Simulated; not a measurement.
Runs of the program on GeSe. Symmetry: Fm-3m, No. 225, cubic system. The conventional cell has a = 5.617 Å, b = 5.617 Å, c = 5.617 Å, α = 90.00°, β = 90.00°, γ = 90.00°. Se (site symmetry m-3m) is surrounded by 6 Ge at 2.81 Å. Ge (site symmetry m-3m) has 6 Se at 2.81 Å as nearest neighbours. Measurements of this composition are mostly on another form, of space group No. 62.

| task | level | spin | cell | k mesh | cutoff (eV) | points for each segment of the path | gap on the mesh (eV) | pressure (GPa) | relaxed volume (Å³/atom) |
| --- | --- | --- | --- | --- | --- | --- | --- | --- | --- |
| relaxation of cell and atoms | RPBE+D3(BJ) | off | relaxed | 8 × 8 × 8 | 420 | - | 0.25 | 0.0 | 18.62 |
| relaxation of cell and atoms | PBEsol+D3(BJ) | off | relaxed | 8 × 8 × 8 | 420 | - | (a) | 0.0 | 20.75 |
| relaxation of cell and atoms | PBEsol+D4 | off | relaxed | 8 × 8 × 8 | 420 | - | (b) | 0.0 | 21.00 |
| band structure | r2SCAN | SOC, no magnetisation | as given | 6 × 6 × 6 | 500 | 14 | 0.04 | 0.1 | - |

Alike in all rows: potentials or basis built-in PAW; smearing fermi-dirac 0.05 eV.

Fill in the values left out.

(a) 0.43; (b) 0.38.

Caveats: the PAW data sets come from PBE, with cores solved anew for the run's functional, which leaves a small shift of forces and pressure; the plane-wave basis is chosen anew once the cell has moved, so the energies of steps on either side of that aren't comparable (some runs); the volume moved by over 15 % (some runs).

A k mesh can miss the band edges, and rows without SOC leave out spin-orbit coupling on Ge, Se.

Runs at the PBE level aren't shown here.

Wall-clock times with 2 atoms in the input: RPBE+D3(BJ) cell relaxation, 4.6 s; PBEsol+D3(BJ) cell relaxation, 4.6 s; PBEsol+D4 cell relaxation, 5.2 s; r2SCAN band structure with spin-orbit coupling, 39 s. They ran on 2 threads of Arm Neoverse V2. Launch command: `dft run input.yaml --threads 2 --pin off --max-ram 5632MiB --backend cpu --events-out ev --progress --plain --runs-dir out`. Each time covers all that its run computed. The hosts were shared, and the program was a development build.
